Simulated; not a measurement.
Input file:

```yaml
crystal:
  lattice:
    - [3.8911201359, 0.0, 0.0]
    - [0.0, 5.5028748691, 0.0]
    - [0.0, 0.0, 25.8785935864]
  atoms:
    - { symbol: O, position: [0.5, 0.25, 0.3284567986] }
    - { symbol: O, position: [0.5, 0.75, 0.3284567986] }
    - { symbol: Sr, position: [0.0, 0.5, 0.3816172886] }
    - { symbol: Ti, position: [0.5, 0.0, 0.3816172886] }
    - { symbol: O, position: [0.0, 0.0, 0.3816172886] }
    - { symbol: O, position: [0.5, 0.75, 0.4347777787] }
    - { symbol: O, position: [0.5, 0.25, 0.4347777787] }
    - { symbol: Sr, position: [0.0, 0.0, 0.4762999434] }
    - { symbol: Ti, position: [0.5, 0.5, 0.4816802828] }
    - { symbol: O, position: [0.0, 0.5, 0.4904349151] }
    - { symbol: O, position: [0.5, 0.2559521258, 0.5483471503] }
    - { symbol: O, position: [0.5, 0.7440478742, 0.5483471503] }
    - { symbol: Sr, position: [0.0, 0.5, 0.5841931631] }
    - { symbol: Ti, position: [0.5, 0.0, 0.5918372513] }
    - { symbol: O, position: [0.0, 0.0, 0.6093176571] }
    - { symbol: Cu, position: [0.0, 0.0, 0.6858287702], spin: 1.0 }
basis:
  ecutwfc: 420
kpoints:
  mp_grid: { grid: [7, 5, 1] }
hamiltonian:
  xc: pbesol
scf:
  occupations: { method: gaussian, width: 0.05 }
output:
  forces: true
  eigenvalues: true
  populations: true
  write_density: true
  write_potential: true
  elf: true
  volumetric_format: npy
magnetization:
  spin_polarized: true
relax:
  adjacent_minimum: "off"
  f_tol: 0.03
  max_steps: 70
  constraints: [{ sites: [0, 1, 2, 3, 4, 5, 6] }]
efield:
  axis: 3
  dipole_correction: true
  ramp_width: 0.04
```

Launched with
```bash
dft run input.yaml --threads 2 --pin off --max-ram 5120MiB --backend cpu --events-out ev --progress --plain --runs-dir out
```

Method: DFT PBEsol, scalar-relativistic, plane waves, PAW.

Abridged output:

```
Pseudopotentials: kind: paw
Pseudopotential: O, paw, valence charge 6, recommended cutoff 420 eV (normal)
Pseudopotential: Sr, paw, valence charge 10, recommended cutoff 420 eV (normal)
Pseudopotential: Ti, paw, valence charge 12, recommended cutoff 420 eV (normal)
Pseudopotential: Cu, paw, valence charge 19, recommended cutoff 420 eV (normal)
Functional definition: PBEsol
Crystal: 16 atoms, lattice volume = 554.121 Å³
Basis set: ecut = 420 eV, 10857 PW (Γ), exchange–correlation on 54×80×360 points (8 copies of the dense FFT grid, shifted against one another)
Bands: 86, of which v1, the nominal top of the filled ones, is band 70 counted from 1 (69 counted from 0)
Symmetry: 4 space group operations
k-points: 12 of 35
Initial density: superposition of atomic densities (neutral atoms: chi_scale 0, normalization atom)
Starting moments: Σ|m| = 1 μB on 1 of 16 sites
Initial wavefunctions: pseudopotential atomic-orbital guess
Functional: x = pbesol(κ = 0.804, μ = 0.12345679), c = pbesol(β = 0.046)
SCF iter   1: F=—  HF=-29579.902329 eV  |F-HF|=—  |Δ(HF+E_count)|=         —  Δρ=1.83e-1 (↑1.49e-1 ↓1.83e-1) dr2=1.49e3  dr2_m=1.69e0  M=2.095 μB ∫|m|=2.213 μB  β_m=1.00  ethr=3.10e-3  p= 0.000 e·Å  D=-2.53e-6 V/Å  ΔV_dip=0.00 eV  dr2_dipole=4.54e2  V_vac-E_F(+/−)=5.89/5.89 eV  ⟨swp⟩=13.2  Hψ=12320  notcnv=0  defer=2
efield: sawtooth ramp at fractional position 0.9871 (placed from the atoms, in the widest stretch of the axis that holds none; the zero of the levels goes with the place), width 0.0400; the density the first Hamiltonian is built on has a dipole p =  0.000 e·Å; the dipole correction subtracts the counter field D = -2.53e-6 V/Å, which shifts the + side's vacuum level by +0.00 eV against the − side's; the planar-averaged density in the ramp window peaks in size at 2.9e-6 e/Å³
spin=Collinear: LDOS preconditioning applied to the charge; magnetization (m = ρ↑ − ρ↓) channel mixes plain (no charge-response kernel on spin).
SCF iter   2: F=—  HF=-29563.574910 eV  |F-HF|=—  |Δ(HF+E_count)|=    1.63e1  Δρ=1.35e-1 (↑8.97e-2 ↓1.35e-1) dr2=7.21e2  dr2_m=2.97e0  M=2.982 μB ∫|m|=3.389 μB  β_m=1.00  ethr=3.10e-3  p=0.150 e·Å  D=4.90e-2 V/Å  ΔV_dip=-1.27 eV  dr2_dipole=2.33e2  V_vac-E_F(+/−)=5.08/6.35 eV  ⟨swp⟩=3.1  Hψ=4435  notcnv=0  defer=175  κ⁻¹=1.0e0(r=1)
SCF iter   3: F=—  HF=-29551.284382 eV  |F-HF|=—  |Δ(HF+E_count)|=    1.23e1  Δρ=8.06e-2 (↑8.06e-2 ↓6.96e-2) dr2=1.70e2  dr2_m=7.68e-1  M=2.448 μB ∫|m|=2.924 μB  β_m=0.30  ethr=3.10e-3  p=0.652 e·Å  D=2.13e-1 V/Å  ΔV_dip=-5.51 eV  dr2_dipole=1.93e0  V_vac-E_F(+/−)=2.59/8.11 eV  ⟨swp⟩=5.2  Hψ=5463  notcnv=0  defer=180  κ⁻¹=3.8e-2(r=2)
SCF iter   4: F=—  HF=-29550.285133 eV  |F-HF|=—  |Δ(HF+E_count)|=   9.99e-1  Δρ=7.51e-2 (↑7.51e-2 ↓5.45e-2) dr2=1.16e2  dr2_m=1.61e0  M=1.913 μB ∫|m|=2.381 μB  β_m=0.30  ethr=3.10e-3  p=0.613 e·Å  D=2.00e-1 V/Å  ΔV_dip=-5.18 eV  dr2_dipole=1.32e-2  V_vac-E_F(+/−)=2.65/7.83 eV  ⟨swp⟩=3.5  Hψ=3523  notcnv=0  defer=171  κ⁻¹=5.2e-3(r=3)
SCF iter   5: F=—  HF=-29550.064968 eV  |F-HF|=—  |Δ(HF+E_count)|=   2.20e-1  Δρ=6.67e-2 (↑6.67e-2 ↓6.08e-2) dr2=1.31e2  dr2_m=1.89e-1  M=2.287 μB ∫|m|=2.756 μB  β_m=1.00  ethr=3.10e-3  p=0.498 e·Å  D=1.63e-1 V/Å  ΔV_dip=-4.21 eV  dr2_dipole=5.37e0  V_vac-E_F(+/−)=3.09/7.30 eV  ⟨swp⟩=3.0  Hψ=3087  notcnv=0  defer=173  κ⁻¹=1.8e-3(r=4)
SCF iter   6: F=—  HF=-29548.501344 eV  |F-HF|=—  |Δ(HF+E_count)|=    1.56e0  Δρ=5.87e-2 (↑5.87e-2 ↓3.42e-2) dr2=5.73e1  dr2_m=1.77e0  M=1.308 μB ∫|m|=1.883 μB  β_m=0.30  ethr=3.10e-3  p=0.515 e·Å  D=1.68e-1 V/Å  ΔV_dip=-4.35 eV  dr2_dipole=4.61e-1  V_vac-E_F(+/−)=3.27/7.62 eV  ⟨swp⟩=2.9  Hψ=2756  notcnv=0  defer=173  κ⁻¹=1.6e-3(r=5)
SCF iter   7: F=—  HF=-29548.073690 eV  |F-HF|=—  |Δ(HF+E_count)|=   4.28e-1  Δρ=4.49e-2 (↑4.49e-2 ↓1.44e-2) dr2=4.56e1  dr2_m=2.21e0  M=1.264 μB ∫|m|=1.524 μB  β_m=0.30  ethr=3.10e-3  p=0.431 e·Å  D=1.41e-1 V/Å  ΔV_dip=-3.64 eV  dr2_dipole=1.97e1  V_vac-E_F(+/−)=4.09/7.73 eV  ⟨swp⟩=2.6  Hψ=3428  notcnv=0  defer=207  κ⁻¹=6.9e-4(r=6)
SCF iter   8: F=—  HF=-29547.783274 eV  |F-HF|=—  |Δ(HF+E_count)|=   2.90e-1  Δρ=3.79e-2 (↑3.79e-2 ↓2.14e-2) dr2=1.90e1  dr2_m=3.75e0  M=0.728 μB ∫|m|=0.915 μB  β_m=0.30  ethr=3.10e-3  p=0.481 e·Å  D=1.57e-1 V/Å  ΔV_dip=-4.06 eV  dr2_dipole=8.71e0  V_vac-E_F(+/−)=4.06/8.12 eV  ⟨swp⟩=2.1  Hψ=2448  notcnv=0  defer=205  κ⁻¹=1.6e-4(r=7)
SCF iter   9: F=—  HF=-29548.055305 eV  |F-HF|=—  |Δ(HF+E_count)|=   2.72e-1  Δρ=2.99e-2 (↑2.99e-2 ↓2.40e-2) dr2=1.18e0  dr2_m=3.24e0  M=0.242 μB ∫|m|=0.552 μB  β_m=0.30  ethr=3.10e-3  p=0.534 e·Å  D=1.74e-1 V/Å  ΔV_dip=-4.52 eV  dr2_dipole=1.23e-1  V_vac-E_F(+/−)=3.89/8.40 eV  ⟨swp⟩=1.8  Hψ=2108  notcnv=0  defer=201  κ⁻¹=1.4e-4(r=8)
SCF iter  10: F=—  HF=-29548.593824 eV  |F-HF|=—  |Δ(HF+E_count)|=   5.39e-1  Δρ=2.17e-2 (↑2.17e-2 ↓2.00e-2) dr2=1.48e0  dr2_m=2.02e0  M=0.112 μB ∫|m|=0.411 μB  β_m=0.30  ethr=8.52e-4  p=0.551 e·Å  D=1.80e-1 V/Å  ΔV_dip=-4.66 eV  dr2_dipole=6.54e-1  V_vac-E_F(+/−)=4.04/8.70 eV  ⟨swp⟩=3.1  Hψ=2702  notcnv=0  defer=197  κ⁻¹=7.6e-5(r=8)
SCF iter  11: F=—  HF=-29548.853395 eV  |F-HF|=—  |Δ(HF+E_count)|=   2.60e-1  Δρ=1.51e-2 (↑1.51e-2 ↓1.48e-2) dr2=6.96e-2  dr2_m=1.12e0  M=0.082 μB ∫|m|=0.362 μB  β_m=0.30  ethr=8.52e-4  p=0.533 e·Å  D=1.74e-1 V/Å  ΔV_dip=-4.51 eV  dr2_dipole=1.66e-2  V_vac-E_F(+/−)=4.26/8.77 eV  ⟨swp⟩=2.3  Hψ=2524  notcnv=0  defer=195  κ⁻¹=1.3e-4(r=8)
SCF iter  12: F=—  HF=-29548.959022 eV  |F-HF|=—  |Δ(HF+E_count)|=   1.06e-1  Δρ=1.15e-2 (↑1.15e-2 ↓1.10e-2) dr2=1.43e0  dr2_m=5.79e-1  M=0.115 μB ∫|m|=0.359 μB  β_m=0.30  ethr=5.01e-5  p=0.515 e·Å  D=1.68e-1 V/Å  ΔV_dip=-4.35 eV  dr2_dipole=5.45e-1  V_vac-E_F(+/−)=4.44/8.79 eV  ⟨swp⟩=2.8  Hψ=3035  notcnv=0  defer=195  κ⁻¹=1.9e-5(r=8)
SCF iter  13: F=—  HF=-29548.990782 eV  |F-HF|=—  |Δ(HF+E_count)|=   3.18e-2  Δρ=8.77e-3 (↑8.62e-3 ↓8.77e-3) dr2=1.14e0  dr2_m=3.32e-1  M=0.060 μB ∫|m|=0.340 μB  β_m=0.35  ethr=5.01e-5  p=0.514 e·Å  D=1.68e-1 V/Å  ΔV_dip=-4.35 eV  dr2_dipole=4.04e-1  V_vac-E_F(+/−)=4.46/8.80 eV  ⟨swp⟩=1.5  Hψ=2214  notcnv=0  defer=195
Mixer restart at iter 13: flushing history
spin-set hold released at iteration 13 (site moments contracting): the magnetisation degrees of freedom join the quasi-Newton model from the next iteration; the mixer history was flushed
SCF iter  14: F=—  HF=-29549.004938 eV  |F-HF|=—  |Δ(HF+E_count)|=   1.42e-2  Δρ=6.52e-3 (↑6.04e-3 ↓6.52e-3) dr2=4.04e-1  dr2_m=1.80e-1  M=-0.054 μB ∫|m|=0.369 μB  β_m=0.65  ethr=5.01e-5  p=0.512 e·Å  D=1.67e-1 V/Å  ΔV_dip=-4.33 eV  dr2_dipole=1.24e-1  V_vac-E_F(+/−)=4.48/8.81 eV  ⟨swp⟩=1.6  Hψ=2091  notcnv=0  defer=195
density mixer auto → msr1: a metal under ldos (density of states about μ 1.21 of a free-electron gas's, 96 screened modes)
SCF iter  15: F=—  HF=-29549.057701 eV  |F-HF|=—  |Δ(HF+E_count)|=   5.28e-2  Δρ=4.03e-3 (↑1.58e-3 ↓4.03e-3) dr2=1.71e-1  dr2_m=3.58e-2  M=-0.427 μB ∫|m|=0.566 μB  β_m=0.82  ethr=5.01e-5  p=0.499 e·Å  D=1.63e-1 V/Å  ΔV_dip=-4.22 eV  dr2_dipole=5.02e-2  V_vac-E_F(+/−)=4.62/8.84 eV  ⟨swp⟩=2.3  Hψ=2651  notcnv=0  defer=195
   ...
efield: sawtooth ramp at fractional position 0.9871 (handed on by an earlier solve), width 0.0400; the density the first Hamiltonian is built on has a dipole p = 0.491 e·Å; the dipole correction subtracts the counter field D = 1.60e-1 V/Å, which shifts the + side's vacuum level by -4.15 eV against the − side's; the planar-averaged density in the ramp window peaks in size at 4.3e-6 e/Å³
spin=Collinear: LDOS preconditioning applied to the charge; magnetization (m = ρ↑ − ρ↓) channel mixes plain (no charge-response kernel on spin).
SCF iter   2: F=—  HF=-29549.543173 eV  |F-HF|=—  |Δ(HF+E_count)|=   1.24e-4  Δρ=7.35e-5 (↑6.76e-5 ↓7.35e-5) dr2=1.70e-4  dr2_m=4.30e-6  M=-1.006 μB ∫|m|=1.498 μB  β_m=0.33  ethr=5.42e-7  p=0.490 e·Å  D=1.60e-1 V/Å  ΔV_dip=-4.14 eV  dr2_dipole=1.27e-6  V_vac-E_F(+/−)=4.46/8.60 eV  ⟨swp⟩=2.0  Hψ=2781  notcnv=0  defer=135
density mixer auto → msr1: a metal under ldos (density of states about μ 0.93 of a free-electron gas's, 96 screened modes)
SCF iter   3: F=—  HF=-29549.543127 eV  |F-HF|=—  |Δ(HF+E_count)|=   4.62e-5  Δρ=6.51e-5 (↑6.02e-5 ↓6.51e-5) dr2=3.42e-5  dr2_m=1.39e-5  M=-1.006 μB ∫|m|=1.499 μB  β_m=0.51  ethr=1.23e-7  p=0.490 e·Å  D=1.60e-1 V/Å  ΔV_dip=-4.14 eV  dr2_dipole=1.55e-6  V_vac-E_F(+/−)=4.46/8.60 eV  ⟨swp⟩=2.0  Hψ=2633  notcnv=0  defer=135
SCF iter   4: F=—  HF=-29549.542672 eV  |F-HF|=—  |Δ(HF+E_count)|=   4.55e-4  Δρ=6.59e-5 (↑6.59e-5 ↓6.43e-5) dr2=8.39e-5  dr2_m=1.33e-6  M=-1.006 μB ∫|m|=1.500 μB  β_m=0.39  ethr=2.46e-8  p=0.490 e·Å  D=1.60e-1 V/Å  ΔV_dip=-4.14 eV  dr2_dipole=1.04e-5  V_vac-E_F(+/−)=4.46/8.60 eV  ⟨swp⟩=2.8  Hψ=3595  notcnv=0  defer=135
SCF iter   5: F=—  HF=-29549.542663 eV  |F-HF|=—  |Δ(HF+E_count)|=   8.85e-6  Δρ=1.94e-5 (↑1.94e-5 ↓9.98e-6) dr2=1.16e-5  dr2_m=3.11e-7  M=-1.006 μB ∫|m|=1.500 μB  β_m=0.59  ethr=2.46e-8  p=0.490 e·Å  D=1.60e-1 V/Å  ΔV_dip=-4.14 eV  dr2_dipole=3.63e-6  V_vac-E_F(+/−)=4.46/8.60 eV  ⟨swp⟩=2.2  Hψ=3470  notcnv=0  defer=135
SCF iter   6: F=—  HF=-29549.542664 eV  |F-HF|=—  |Δ(HF+E_count)|=   1.15e-6  Δρ=1.43e-5 (↑1.43e-5 ↓1.43e-5) dr2=7.32e-6  dr2_m=3.07e-8  M=-1.006 μB ∫|m|=1.500 μB  β_m=0.46  ethr=8.34e-9  p=0.490 e·Å  D=1.60e-1 V/Å  ΔV_dip=-4.14 eV  dr2_dipole=1.38e-6  V_vac-E_F(+/−)=4.46/8.60 eV  ⟨swp⟩=2.0  Hψ=2615  notcnv=0  defer=135
SCF iter   7: F=—  HF=-29549.542664 eV  |F-HF|=—  |Δ(HF+E_count)|=   3.19e-7  Δρ=7.01e-6 (↑5.85e-6 ↓7.01e-6) dr2=7.16e-7  dr2_m=6.40e-8  M=-1.006 μB ∫|m|=1.500 μB  β_m=0.48  ethr=5.26e-9  p=0.490 e·Å  D=1.60e-1 V/Å  ΔV_dip=-4.14 eV  dr2_dipole=3.53e-9  V_vac-E_F(+/−)=4.46/8.60 eV  ⟨swp⟩=2.0  Hψ=2544  notcnv=0  defer=135
SCF iter   8: F=—  HF=-29549.542665 eV  |F-HF|=—  |Δ(HF+E_count)|=   4.80e-7  Δρ=4.65e-6 (↑3.31e-6 ↓4.65e-6) dr2=3.68e-7  dr2_m=2.37e-8  M=-1.006 μB ∫|m|=1.500 μB  β_m=0.55  ethr=5.15e-10  p=0.490 e·Å  D=1.60e-1 V/Å  ΔV_dip=-4.14 eV  dr2_dipole=3.04e-9  V_vac-E_F(+/−)=4.46/8.60 eV  ⟨swp⟩=2.5  Hψ=3105  notcnv=0  defer=135
SCF iter   9: F=—  HF=-29549.542665 eV  |F-HF|=—  |Δ(HF+E_count)|=   3.56e-7  Δρ=3.04e-6 (↑2.25e-6 ↓3.04e-6) dr2=2.16e-7  dr2_m=3.92e-9  M=-1.006 μB ∫|m|=1.500 μB  β_m=0.52  ethr=2.65e-10  p=0.490 e·Å  D=1.60e-1 V/Å  ΔV_dip=-4.14 eV  dr2_dipole=1.75e-9  V_vac-E_F(+/−)=4.46/8.60 eV  ⟨swp⟩=2.0  Hψ=2654  notcnv=0  defer=135
SCF iter  10: F=-29549.542665 eV  HF=-29549.542665 eV  |F-HF|=1.18e-7  |Δ(HF+E_count)|=   2.44e-7  Δρ=1.28e-6 (↑1.28e-6 ↓1.27e-6) dr2=4.73e-8  dr2_m=1.25e-9  M=-1.006 μB ∫|m|=1.500 μB  ethr=7.19e-11  p=0.490 e·Å  D=1.60e-1 V/Å  ΔV_dip=-4.14 eV  dr2_dipole=6.44e-11  V_vac-E_F(+/−)=4.46/8.60 eV  ⟨swp⟩=17.6  Hψ=18808  notcnv=0
SCF 8 converged in 10 iterations: F = -29549.542665 eV  dr2 = 4.73e-8
relax step   8: F+E_penalty+E_count = -29549.54266534 eV  Δ(F+E_penalty+E_count) = -1.925e-4 eV  max|allowed force component| = 2.203e-3 eV/Å  Δτ_max = 0.0055 Å  (10 SCF iters, accepted)
WARN: The output density's exchange-correlation potential varies sharply where the density is thin. Do not read a vacuum level from v_tot or v_xc, or from such a field of the output density. On a cell that repeats whose density bears no net charge and no dipole along the vacuum's axis use v_es (v_loc + v_h of the components); under efield.dipole_correction with no amplitude use v_es + v_field, which holds any external_charges[].barrier, or the levels of the report's work_function block, which leave it out; under a non-zero efield.amplitude the vacuum is tilted and has no level; on a cell that repeats and bears such a dipole with no correction it is tilted too, and efield.dipole_correction wi ...
SCF converged after 10 iterations
Magnetization: -1.0059 μB (68.9971 up, 70.0029 down)
Absolute magnetization: 1.5000 μB (∫|ρ↑−ρ↓|, with the PAW one-centre terms)
Spin contamination: 0.0797 ħ² per cell (⟨S²⟩ above its minimum at these occupations)
Per-site moments (μB) at R_I (Å): [(-0.50243118, 0.80254352), (-0.50243118, 0.80254352), (-0.00302970, 1.13496794), (0.08504407, 0.80254352), (-0.02929229, 0.80254352), (-0.01035624, 0.75718981), (-0.01035624, 0.75718981), (0.00084925, 1.02550955), (0.03661959, 0.75718981), (-0.00134749, 0.80719688), (-0.00099277, 0.74221396), (-0.00099277, 0.74221396), (0.00150173, 1.02718070), (0.01108868, 0.74221396), (-0.00024679, 0.80284288), (-0.00059441, 0.82137210)]
Free energy (F): -29549.542665 eV
Harris-Foulkes:  -29549.542665 eV  (|F-HF|=1.18e-7)
Internal energy: -29549.535051 eV  (E = F + TS)
E sigma→0 (E₀):  -29549.538858 eV
Entropy (-TS):   -0.007615 eV (-0.476 meV/atom)
Fermi energy:    0.063307 eV
Dipole field:    D = 0.160005 V/Å  (p = 0.489978 e·Å, saw-weighted, corrected)
Work function:   Φ+ = 4.4632 eV   Φ− = 8.6039 eV
Levels:          The Fermi level and band energies are counted from a zero that moves with the ramp; work functions are not
--- Per-component energies (eV) ---
  E_band       = -2669.068918
  E_kinetic    = 3432.743842
  E_local      = -153244.517192  (includes V_loc(G=0)·N_el)
  E_nonlocal   = 1463.745410
  E_hartree    = 74448.677070
  E_xc         = -1552.899854
  E_vxc        = -1809.969681  (∫ρ·V_xc dr)
  E_paw        = -14001.147528  (= ΣΔE_a)
  E_vpaw       = -1414.627992  (= ΣTr[D̂ρ^β])
  E_aug_tail   = 0.022389  (compensation charges beyond the density's cutoff)
  E_efield     = 0.039199  (sawtooth field / dipole correction)
  E_vefield    = 6.208223  (∫n·V_field dr)
  E_ewald      = 59902.456625
  E_core_change = 1.344989  (= ΣΔE_core)
  E_smearing   = -0.007615  (= −TS)
--- Forces (eV/Å), atoms counted from 1 ---
  atom   1  O      0.00000000    -0.70596300     2.41300211
  atom   2  O      0.00000000     0.70596300     2.41300211
  atom   3  Sr     0.00000000     0.00000000    -3.32513447
  atom   4  Ti     0.00000000     0.00000000    -8.51679497
  atom   5  O      0.00000000     0.00000000     2.35444119
  atom   6  O      0.00000000    -1.12754591     2.32844712
  atom   7  O      0.00000000     1.12754591     2.32844712
  atom   8  Sr     0.00000000     0.00000000     0.00186304
  atom   9  Ti     0.00000000     0.00000000    -0.00220251
  atom  10  O      0.00000000     0.00000000     0.00186264
  atom  11  O      0.00000000     0.00043735    -0.00050916
  atom  12  O      0.00000000    -0.00043735    -0.00050916
  atom  13  Sr     0.00000000     0.00000000     0.00199744
  atom  14  Ti     0.00000000     0.00000000     0.00181740
  atom  15  O      0.00000000     0.00000000     0.00083589
  atom  16  Cu     0.00000000     0.00000000    -0.00052269
--- Band table (eV; the first three rows and the last of 24) ---
  k-point 0 ↑: bands = ["-111.6778", "-69.2553", "-69.2288", "-69.2148", "-58.2124", "-58.1042", "-56.0422", "-35.4250", "-34.9718", "-34.8108", "-34.6892", "-34.6848", "-34.6344", "-34.5698", "-34.4202", "-33.4708", "-32.5289", "-32.5069", "-32.4622", "-20.2579", "-19.9047", "-19.3526", "-19.2278", "-19.0683", "-18.9412", "-17.5658", "-17.4756", "-17.1862", "-17.1761", "-17.0404", "-16.8020", "-16.3638", "-15.7530", "-15.6959", "-15.4646", "-14.6265", "-14.3138", "-6.9139", "-6.7839", "-6.0983", "-6.0589", "-5.8203", "-5.8154", "-5.5348", "-5.3753", "-5.2915", "-5.0444", "-4.9820", "-4.8566", "-4.8226", "-4.3752", "-4.2568", "-3.7942", "-3.7492", "-3.2733", "-2.7450", "-2.2821", "-2.2620",  ...
  k-point 1 ↑: bands = ["-111.6777", "-69.2553", "-69.2288", "-69.2148", "-58.2124", "-58.1042", "-56.0422", "-35.4302", "-34.9815", "-34.8038", "-34.6895", "-34.6745", "-34.6343", "-34.5698", "-34.4206", "-33.4733", "-32.5288", "-32.5038", "-32.4622", "-20.3084", "-20.0118", "-19.3128", "-19.1869", "-19.1120", "-18.8819", "-17.5757", "-17.4763", "-17.2030", "-17.1139", "-17.0416", "-16.7468", "-16.4365", "-15.7332", "-15.5361", "-15.4663", "-14.6219", "-14.3534", "-6.8734", "-6.7531", "-6.1421", "-5.9991", "-5.8011", "-5.7473", "-5.5965", "-5.4895", "-5.3198", "-5.1063", "-5.0159", "-4.8877", "-4.6899", "-4.5085", "-4.1578", "-3.9507", "-3.7814", "-3.6090", "-2.6722", "-2.3663", "-2.2631",  ...
  k-point 2 ↑: bands = ["-111.6778", "-69.2553", "-69.2288", "-69.2148", "-58.2124", "-58.1042", "-56.0422", "-35.4385", "-34.9956", "-34.7937", "-34.6867", "-34.6615", "-34.6343", "-34.5698", "-34.4213", "-33.4773", "-32.5287", "-32.4988", "-32.4622", "-20.3939", "-20.1317", "-19.2966", "-19.1552", "-19.1005", "-18.8419", "-17.5863", "-17.4776", "-17.2141", "-17.0434", "-17.0234", "-16.6619", "-16.5097", "-15.6816", "-15.4689", "-15.3363", "-14.5904", "-14.4428", "-6.8060", "-6.7030", "-6.1456", "-6.0809", "-5.7635", "-5.6993", "-5.6889", "-5.5630", "-5.3183", "-5.0361", "-4.9739", "-4.9162", "-4.7348", "-4.4847", "-4.3277", "-4.1568", "-4.0242", "-3.8650", "-2.6789", "-2.5820", "-2.2272",  ...
  k-point 11 ↓: bands = ["-111.6783", "-69.2556", "-69.2295", "-69.2156", "-58.1585", "-58.0863", "-55.9268", "-35.3969", "-34.9487", "-34.7879", "-34.6686", "-34.6408", "-34.6278", "-34.6244", "-34.4040", "-33.4545", "-32.4464", "-32.4136", "-32.3790", "-20.0338", "-19.5832", "-19.2859", "-19.1729", "-19.1171", "-18.8600", "-17.5801", "-17.3745", "-17.2820", "-16.9700", "-16.7735", "-16.7634", "-16.3053", "-16.2720", "-15.5983", "-15.5386", "-15.1091", "-14.9074", "-7.3437", "-7.1668", "-7.1150", "-6.9130", "-6.4707", "-6.4128", "-6.2228", "-6.0092", "-5.8574", "-5.6062", "-5.0842", "-4.7014", "-4.6172", "-4.6008", "-4.5396", "-4.3838", "-4.2554", "-3.7685", "-3.6612", "-2.7031", "-2.6382", ...
--- Relaxed structure (8 steps of the walk, 8 accepted, 0 SCFs on fresh bases) ---
  F+E_penalty+E_count = -29549.54266534 eV   max|allowed force component| = 2.203e-3 eV/Å
  atoms:
    - { symbol: O, position: [0.5, 0.25, 0.3284567986] }
    - { symbol: O, position: [0.5, 0.75, 0.3284567986] }
    - { symbol: Sr, position: [0.0, 0.5, 0.3816172886] }
    - { symbol: Ti, position: [0.5, 0.0, 0.3816172886] }
    - { symbol: O, position: [0.0, 0.0, 0.3816172886] }
    - { symbol: O, position: [0.5, 0.75, 0.4347777787] }
    - { symbol: O, position: [0.5, 0.25, 0.4347777787] }
    - { symbol: Sr, position: [0.0, 0.0, 0.47768447] }
    - { symbol: Ti, position: [0.5, 0.5, 0.48173800] }
    - { symbol: O, position: [0.0, 0.5, 0.48984568] }
    - { symbol: O, position: [0.5, 0.26994694, 0.54787722] }
    - { symbol: O, position: [0.5, 0.73005305, 0.54787722] }
    - { symbol: Sr, position: [0.0, 0.5, 0.58606941] }
    - { symbol: Ti, position: [0.5, 0.0, 0.58711055] }
    - { symbol: O, position: [0.0, 0.0, 0.58916416] }
    - { symbol: Cu, position: [0.0, 0.0, 0.66610826] }
--- Löwdin populations: 16 sites ---
  site symbol q [e]    m [muB]
     0      O      6.5594    -0.6111
     1      O      6.5594    -0.6111
     2     Sr      8.2529     0.0041
     3     Ti     10.8990     0.1577
     4      O      6.8319    -0.0332
     5      O      6.8104    -0.0103
     6      O      6.8104    -0.0103
     7     Sr      8.2792     0.0007
     8     Ti     10.9017     0.0611
     9      O      6.8895    -0.0016
    10      O      6.8507    -0.0008
    11      O      6.8507    -0.0008
    12     Sr      8.3478     0.0140
    13     Ti     11.1818     0.0236
    14      O      6.8673    -0.0006
    15     Cu     18.8749    -0.0027
  spilling = 0.008872 (of n_electrons = 139.000000)
```

The relaxation met its thresholds.

The run took 5 min on 2 threads of AMD EPYC 9R45 96-Core Processor (Zen 5) (shared host), peak memory 1.6 GiB.